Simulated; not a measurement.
**An elastic constant from a strain scan in TiSi**

All numbers below come from DFT PBE, scalar-relativistic, plane waves, PAW. The runs took a 420 eV cutoff, a Γ-centred 16×22×22 mesh and Gaussian smearing (0.15 eV). No spin polarisation. Energies are free energies at this smearing, counted from the undisturbed cell; pressure is positive in compression.

Reference structure (relaxed at this level; it needn't be the usual structure):

```xyz
2
Lattice="3.8184 0.0000 0.0000 0.0000 1.8193 2.1026 0.0000 -1.8193 2.1026" Properties=species:S:1:pos:R:3 pbc="T T T"
Ti    0.0000    0.0000    0.2134
Si    1.9092    0.0000    2.3160
```

The cell is strained by ε times the Voigt pattern (1, -1, 0, 0, 0, 0) (xx, yy, zz, yz, xz, xy; engineering shear) with fractional coordinates fixed. The cell holds 2 atoms in V0 = 29.21 Å³. The stress column is τ = (1/V0) dE/dε, got from the stress tensor σ (compression positive) at each point as −det(1 + εP) σ : P(1 + εP)⁻¹, with P the pattern as a tensor.

```csv
ε,ΔE (meV/atom),τ (GPa)
-0.0400,15.962,-9.052
-0.0200,3.711,-4.379
0.0000,0.000,0.298
0.0100,1.311,2.568
0.0300,10.083,7.065
0.0400,?,?
```

Task: Which combination of elastic constants does this scan measure, and how large is it?

Result: For small ε, τ = τ0 + Kε with K = pᵀCp, which for this pattern is C11 + C22 − 2 C12 in the Cartesian frame shown. The parabola through τ at ε = -0.0200, 0 and 0.0100 has slope K = 229 GPa at zero. The energies per cell, E = NΔE, of the same two points give K = 2[E(ε₊)/ε₊ − E(ε₋)/ε₋]/[(ε₊ − ε₋)V0] = 232 GPa, in agreement.

Task: Predict the withheld row at ε = 0.0400 from the harmonic law, and compare.

Result: ΔE = V0(τ0 ε + Kε²/2)/N = 17.811 meV/atom and τ = 9.47 GPa. The calculation gives 17.557 meV/atom and 9.33 GPa, a miss of 1.4 % of the harmonic energy, so the harmonic law still holds here.

In a metal these slopes depend on the k mesh and the smearing.

Cost: 6 runs of about 2.5 core-minutes in all, on Arm Neoverse V2 (shared hosts).